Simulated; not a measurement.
**A run on ZrO2 with Ge replacing Zr**

```yaml
crystal:
  lattice:
    - [0.0, 5.07, 5.07]
    - [5.07, 0.0, 5.07]
    - [5.07, 5.07, 0.0]
  atoms:
    - { symbol: Ge, position: [0.0, 0.0, 0.0] }
    - { symbol: Zr, position: [0.0, 0.0, 0.5] }
    - { symbol: Zr, position: [0.0, 0.5, 0.0] }
    - { symbol: Zr, position: [0.0, 0.5, 0.5] }
    - { symbol: Zr, position: [0.5, 0.0, 0.0] }
    - { symbol: Zr, position: [0.5, 0.0, 0.5] }
    - { symbol: Zr, position: [0.5, 0.5, 0.0] }
    - { symbol: Zr, position: [0.5, 0.5, 0.5] }
    - { symbol: O, position: [0.125, 0.125, 0.125] }
    - { symbol: O, position: [0.125, 0.125, 0.625] }
    - { symbol: O, position: [0.125, 0.625, 0.125] }
    - { symbol: O, position: [0.125, 0.625, 0.625] }
    - { symbol: O, position: [0.625, 0.125, 0.125] }
    - { symbol: O, position: [0.625, 0.125, 0.625] }
    - { symbol: O, position: [0.625, 0.625, 0.125] }
    - { symbol: O, position: [0.625, 0.625, 0.625] }
    - { symbol: O, position: [0.375, 0.375, 0.375] }
    - { symbol: O, position: [0.375, 0.375, 0.875] }
    - { symbol: O, position: [0.375, 0.875, 0.375] }
    - { symbol: O, position: [0.375, 0.875, 0.875] }
    - { symbol: O, position: [0.875, 0.375, 0.375] }
    - { symbol: O, position: [0.875, 0.375, 0.875] }
    - { symbol: O, position: [0.875, 0.875, 0.375] }
    - { symbol: O, position: [0.875, 0.875, 0.875] }
kpoints:
  mp_grid: { grid: [3, 3, 3] }
scf:
  occupations: { method: fermi_dirac, width: 0.01 }
hamiltonian:
  xc: pbe
  pseudopotentials: { kind: nc }
output:
  forces: true
  stress: true
  populations: true
  efg:
    quadrupole_moments_barn: { Ge: -0.196, Zr: -0.176, O: -0.02558 }
    contact_densities: true
basis:
  ecutrho_ratio: 6
```

```sh
dft run input.yaml --threads 1 --pin off --max-ram 2560MiB --backend cpu --events-out ev --progress --plain --runs-dir out
```

Q: Does this calculation finish, and if not, why?

A: The input was rejected before any iteration. The program says:

```
Error: output.efg without hamiltonian.pseudopotentials.kind: paw|paw_fr|all_electron or hamiltonian.pseudopotentials.kind: all_electron — the all-electron EFG reconstruction needs the PAW one-centre densities; drop the efg request, or set kind: paw (paw_fr under spin-orbit coupling) (under a functional that reads the kinetic-energy density, kind: paw is refused in some combinations and carries risks of its own in the rest: see hamiltonian.xc for the refusals and hamiltonian.pseudopotentials.kind for the risks, both in the input reference; kind: paw is refused beside gw.static_remainder)
```

Against a sound input the change was `basis.ecutrho_ratio`: not typed → 6; `hamiltonian.pseudopotentials`: {kind: paw} → {kind: nc}. The message points to `hamiltonian.pseudopotentials`.

With the sound settings the run converges and gives V_zz (10²¹ V/m²) Zr2 -1.57 (η 0.11), O9 4.72 (η 0.00), O12 0.92 (η 0.00), and under 0.004 at the other sites; a site carries the number of its first atom in the input. The defect repeats with the cell of 24 atoms, so it feels its images: sites between two images don't show the values beside a lone defect, and zeros or small values of η there can come from the images' arrangement. This high-symmetry form of ZrO2 is unstable when cold, to shifts of the oxygen columns, towards the tetragonal form. The symmetry of the cell holds that distortion back, wholly or in part, and it would change the field gradients, the more the larger the distortion. Without spin–orbit coupling (the program notes it for Zr) the gradients can shift by some per cent, and by up to a factor of two, as the program warns. With a gap of 0.9 eV on this mesh, small gradients can still move by 0.1 × 10²¹ V/m² or more as the k-mesh gets denser. The neighbours have not yet relaxed around the defect (largest force 0.88 eV/Å), so a real crystal will differ.
